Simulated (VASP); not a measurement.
Hf8Si7Se8 (a cell with a defect), 23 atoms in the cell. The cell holds a defect, 23 atoms: a = 7.224 Å, b = 7.224 Å, c = 8.278 Å, α = 90.00°, β = 90.00°, γ = 90.00°. 

* Program: VASP 6.6.1
* Task: single point
* Functional: PBE
* Potentials or basis: VASP PAW PBE potentials, release 64 (Hf_pv, Si, Se)
* Cutoff: 520 eV
* k mesh: 2 × 2 × 2
* Occupations: fermi-dirac, width 0.1 eV
* Spin: no spin polarisation
* Dipole correction: no
* Further INCAR settings: LREAL = Auto; ALGO = Fast; EDIFF = 1e-06; NBANDS = 95

Potentials or basis: VASP PAW PBE potentials, release 64 (Hf_pv, Si, Se).

Command:

```console
$ cat potpaw_PBE.64/Hf_pv/POTCAR potpaw_PBE.64/Si/POTCAR potpaw_PBE.64/Se/POTCAR > POTCAR
$ mpirun -np 1 vasp_std > vasp.out
```

Hardware: 1 thread of Intel(R) Xeon(R) Platinum 8259CL CPU @ 2.50GHz (Skylake/Cascade Lake), with other jobs on the host.

Problem. How long does it take, and how much memory?

Solution. It took 9.1 min on 1 thread of Intel(R) Xeon(R) Platinum 8259CL CPU @ 2.50GHz (Skylake/Cascade Lake), on a shared host, peak memory 0.52 GiB. Counts: scf iterations 19, k points 6.
